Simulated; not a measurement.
# Two runs on ZrPt

The cell comes from COD entry 1523369, which wasn't checked; take it as a given geometry.

First run: DFT, PBE, all-electron LAPW, scalar-relativistic.

Command: `dft run input.yaml --threads 1 --pin off --max-ram 2048MiB --backend cpu --events-out ev --progress --plain --runs-dir out` The run took about 90 s on 1 thread of a shared machine.

```yaml
crystal:
  lattice:
    - [3.31, 0.0, 0.0]
    - [0.0, 3.31, 0.0]
    - [0.0, 0.0, 3.31]
  atoms:
    - { symbol: Zr, position: [0.5, 0.5, 0.5] }
    - { symbol: Pt, position: [0.0, 0.0, 0.0] }
kpoints:
  mp_grid: { grid: [15, 15, 15] }
scf:
  occupations: { method: fermi_dirac, width: 0.08 }
hamiltonian:
  xc: pbe
  pseudopotentials: { kind: all_electron, lapw: { basis_error: 0.00025 } }
output:
  forces: true
  stress: true
  eigenvalues: true
```

Result: converged; pressure 7.37 GPa; no gap on the k mesh; 11 SCF iterations.

No spin–orbit coupling, which matters for the heavy atoms here.

The input is then changed:

```diff
@@ -8,9 +8,9 @@
     - { symbol: Pt, position: [0.0, 0.0, 0.0] }
 kpoints:
-  mp_grid: { grid: [15, 15, 15] }
+  mp_grid: { grid: [22, 22, 22], shift: [0.5, 0.5, 0.5] }
 scf:
   occupations: { method: fermi_dirac, width: 0.08 }
 hamiltonian:
-  xc: pbe
+  xc: lda
   pseudopotentials: { kind: all_electron, lapw: { basis_error: 0.00025 } }
 output:
```

**Question.** Predict the outcome of the changed run.

**Answer.** It converged; pressure -3.16 GPa; no gap on the k mesh; 11 SCF iterations.
